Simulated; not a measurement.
Crystal: VSe2.

```
CELL_PARAMETERS angstrom
3.35500 0.00000 0.00000
-1.67750 2.90552 0.00000
0.00000 0.00000 6.13400
ATOMIC_POSITIONS crystal
Se 0.66667 0.33333 0.75000
Se 0.33333 0.66667 0.25000
V 0.00000 0.00000 0.00000
```

* Program: an electronic-structure code
* Task: relaxation of cell and atoms
* Functional: LDA
* Potentials or basis: built-in PAW
* Cutoff: 420 eV (not typed: the program's choice for these potentials)
* k mesh: 9 × 9 × 5
* Occupations: fermi-dirac, width 0.05 eV
* Spin: collinear spin, ferromagnetic start
* Starting moments: [0.0, 0.0, 2.0] μB

At the start: volume 19.93 Å³/atom.

How do energy, volume and symmetry change on relaxing?

It ends after 7 steps and the volume is 18.19 Å³/atom (-8.8 %); space group P-3m1 (No. 164, to 0.05 Å); moment 0.00 μB per cell.

Step by step:
```
step  energy change (eV)  largest force (eV/Å)  volume (Å³)
   1              0.0000                0.0855        59.79
   2             -0.0445                0.4760        52.78
   3             -0.0832                0.0157        55.53
   4             -0.0854                0.0211        54.87
   5             -0.0856                0.0489        54.54
   6             -0.0858                0.0007        54.56
   7             -0.0847                0.0006        54.56
```

Final structure:
```yaml
crystal:
  lattice:
    - [3.25162, 0.00000, 0.00000]
    - [-1.62581, 2.81598, 0.00000]
    - [0.00000, 0.00000, 5.95884]
  atoms:
    - { symbol: Se, position: [0.66667, 0.33333, 0.73884] }
    - { symbol: Se, position: [0.33333, 0.66667, 0.26116] }
    - { symbol: V, position: [0.00000, 0.00000, 0.00000] }
```

Caveat: the plane-wave basis is chosen anew once the cell has moved, so the energies of steps on either side of that aren't comparable; the PAW data sets come from PBE, with cores solved anew for the run's functional, which leaves a small shift of forces and pressure; the starting moments weren't kept.

The LDA cell relaxation behind this (3 atoms in its input) needed 25 s on 2 threads of Intel Xeon 6975P-C (Granite Rapids), with a peak memory of 0.52 GiB. Command: `dft run input.yaml --threads 2 --pin off --max-ram 5632MiB --backend cpu --events-out ev --progress --plain --runs-dir out`. The host was shared with other jobs. The program was a development build.
